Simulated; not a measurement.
A sound run on MnI2 (P-3m1), U = 3 eV on Mn d (DFT, LDA+U, all-electron LAPW, scalar-relativistic):

```yaml
crystal:
  lattice:
    - [4.16, 0.0, 0.0]
    - [-2.08, 3.6026656797, 0.0]
    - [0.0, 0.0, 6.82]
  atoms:
    - { symbol: Mn, position: [0.0, 0.0, 0.0], spin: 4.0 }
    - { symbol: I, position: [0.3333333333, 0.6666666667, 0.25] }
    - { symbol: I, position: [0.6666666667, 0.3333333333, 0.75] }
magnetization:
  spin_polarized: true
kpoints:
  mp_grid: { grid: [9, 9, 5] }
scf:
  occupations: { method: fermi_dirac, width: 0.05 }
hamiltonian:
  xc: lda
  pseudopotentials: { kind: all_electron, lapw: { basis_error: 0.001 } }
  hubbard: { sites: [{ species: Mn, l: d, u_eff: 3 }] }
output:
  forces: true
  stress: true
  eigenvalues: true
  hubbard: { sites: [{ species: Mn, l: d }] }
  populations: true
  dos: { projected: true, de: 0.1, e_range: [-10, 8] }
```

It converged in 12 iterations. Site moments (μB): Mn1 4.67, I2 0.08, I3 0.08. Cell moment 5.00 μB. Pressure -2.88 GPa.

The input is then changed, output keys apart:

```diff
+  n_extra_bands: 8
-  hubbard: { sites: [{ species: Mn, l: d, u_eff: 3 }] }
+  hubbard: { sites: [{ species: Mn, l: d, u_eff: 5.0 }], double_counting: fll }
```

Problem. What happens?

Solution. The calculation finished and met its thresholds. Free energy -418440.3001 eV against -418440.5578 eV (not comparable, since the functional, the files or the filling changed), cell moment 5.00 μB, pressure -2.21 GPa.
```
Warning: the band count 41 (scf.n_extra_bands) hosts the net moment |M| = 4.0000 μB (N_el = 65) but caps the reachable moment at 2·n_bands − N_el = 17.0000 μB, below the 42 bands that the automatic rule leaves for it — a moment growing past the seed, or the majority channel's smearing tail, pins there with fewer empty majority states than that count leaves; raise or omit scf.n_extra_bands unless the cap is intended
Mn: projections on atomic orbitals take those of the free atom 1s2 2s2 2p6 3s2 3p6 3d5 4s2, of charge +0.00 (hamiltonian.pseudopotentials.projection_atoms)
I: projections on atomic orbitals take those of the free atom 1s2 2s2 2p6 3s2 3p6 3d10 4s2 4p6 4d10 5s2 5p5, of charge +0.00 (hamiltonian.pseudopotentials.projection_atoms)
LAPW: plane waves up to 7.373 Å⁻¹, error target 1.0e-3 eV per atom; small_component_spin mean_spin; Mn in spheres of 1.463 Å, 15 of its electrons in bands, Dirac shells []; I in spheres of 1.482 Å, 25 of its electrons in bands, Dirac shells [] (how accurate: hamiltonian.pseudopotentials.lapw.basis_error, Limitations)
scf.n_extra_bands = 8 over 33 filled bands (N_el = 65.0): the run solves 41 bands
Engine: dft
Pseudopotentials: kind: all_electron
Pseudopotential: Mn, LAPW, valence charge 15, lapw/all_electron/scalar/gaussian/Mn, Koelling and Harmon's equation, gaussian nucleus
Pseudopotential: I, LAPW, valence charge 25, lapw/all_electron/scalar/gaussian/I, Koelling and Harmon's equation, gaussian nucleus
Functional definition: SPW92
  exchange = slater_x
[...]
  k-point 1 ↑: bands = ["-166.4810", "-166.4810", "-113.6775", "-113.6775", "-113.6774", "-113.6774", "-113.6691", "-113.6690", "-73.9941", "-43.0814", "-43.0814", "-43.0730", "-36.7644", "-36.7644", "-36.7641", "-36.7641", "-36.7575", "-36.7575", "-36.7567", "-36.7567", "-36.7536", "-36.7532", "-5.3132", "-4.6969", "1.4815", "1.4815", "1.4979", "1.8067", "1.8067", "3.5996", "6.3057", "6.6923", "6 …
  k-point 2 ↑: bands = ["-166.4810", "-166.4810", "-113.6775", "-113.6775", "-113.6774", "-113.6774", "-113.6691", "-113.6690", "-73.9941", "-43.0814", "-43.0814", "-43.0730", "-36.7643", "-36.7643", "-36.7641", "-36.7641", "-36.7574", "-36.7574", "-36.7568", "-36.7568", "-36.7535", "-36.7533", "-5.1990", "-4.8417", "1.4827", "1.4827", "1.5465", "1.8064", "1.8064", "4.0898", "5.4110", "6.6265", "6 …
  k-point 49 ↓: bands = ["-166.4754", "-166.4754", "-113.6716", "-113.6716", "-113.6716", "-113.6716", "-113.6632", "-113.6632", "-69.2054", "-38.4168", "-38.4168", "-38.4061", "-36.7552", "-36.7550", "-36.7550", "-36.7547", "-36.7488", "-36.7484", "-36.7484", "-36.7483", "-36.7442", "-36.7442", "-4.4029", "-4.4029", "3.8830", "4.1799", "4.1799", "4.7391", "6.0680", "6.0680", "10.6665", "10.7826", …
Occupation matrices written to <dir>
--- Löwdin populations: 3 sites ---
  site symbol       q [e]    m [muB]
     0     Mn     23.9074     4.8228
     1      I     53.4419     0.0693
     2      I     53.4419     0.0693
  spilling = 0.001594 (of n_electrons = 131.000000)
```

Timing: of two timed runs behind this (inputs of 3 atoms), the shorter needed 45 s of wall time and the longer 47 s, on 2 threads of Arm Neoverse V1. Launch command: `dft run input.yaml --threads 2 --pin off --max-ram 6144MiB --backend cpu --events-out ev --progress --plain --runs-dir out`. The machines were shared, and the program was a development build.
